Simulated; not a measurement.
Crystal: NiPS3.

```
CELL_PARAMETERS angstrom
2.90977 -5.04202 0.00000
2.90977 5.04202 0.00000
-1.92633 0.00000 6.62143
ATOMIC_POSITIONS crystal
Ni 0.66687 0.33313 0.00000
Ni 0.33313 0.66687 0.00000
S 0.92371 0.57795 0.77077
S 0.42205 0.07629 0.22923
S 0.73048 0.73048 0.22935
S 0.26952 0.26952 0.77065
S 0.57795 0.92371 0.77077
S 0.07629 0.42205 0.22923
P 0.94479 0.94479 0.83512
P 0.05521 0.05521 0.16488
```

The cell is a database's computed one.

Alike in all runs: program unnamed; functional PBEsol; potentials or basis built-in PAW; cutoff 420 eV (not typed: the program's choice for these potentials); k mesh 5 × 5 × 4; occupations fermi-dirac, width 0.05 eV.

The same cell was started in several ways:

```csv
start,free energy over the lowest (meV/atom),net moment (μB),site or absolute moments (μB),gap
"collinear spin, ferromagnetic start of up to 2 μB; fixed moment 4",0.5,4.00,Ni +1.24; S +0.13; P +0.02,-
"collinear spin, ferromagnetic start of up to 1.25 μB; fixed moment 2.5",3.1,2.50,Ni +0.85; S +0.07; P +0.01,-
"collinear spin, ferromagnetic start of up to 0.75 μB; fixed moment 1.5",8.2,1.50,Ni +0.54; S +0.04; P +0.00,-
"collinear spin, ferromagnetic start of up to 0.5 μB; fixed moment 1",9.5,1.00,Ni +0.36; S +0.02; P +0.00,-
"collinear spin, ferromagnetic start of up to 1 μB; fixed moment 2",6.0,2.00,Ni +0.70; S +0.05; P +0.01,-
"collinear spin, program default start; fixed moment 0",10.1,0.00,-,-
"collinear spin, ferromagnetic start of up to 0.25 μB; fixed moment 0.5",10.1,0.50,Ni +0.18; S +0.01; P +0.00,-
"collinear spin, ferromagnetic start of up to 1.5 μB; fixed moment 3",0.0,3.00,Ni +0.99; S +0.08; P +0.01,-
```

All polarised runs hold their moment fixed, so the table maps the energy against it. A still lower state may exist.

Caveats: the total moment is fixed, so each spin has its own Fermi level.

Time and hardware: 8 timed runs behind this (PBEsol single point; inputs of 10 atoms) took 10 to 27 s of wall time each (median 21 s), on 4 threads of Arm Neoverse V1. Launch command: `dft run input.yaml --threads 4 --pin off --max-ram 11264MiB --backend cpu --events-out ev --progress --plain --runs-dir out`. The hosts were shared with other jobs. The program was a development build.
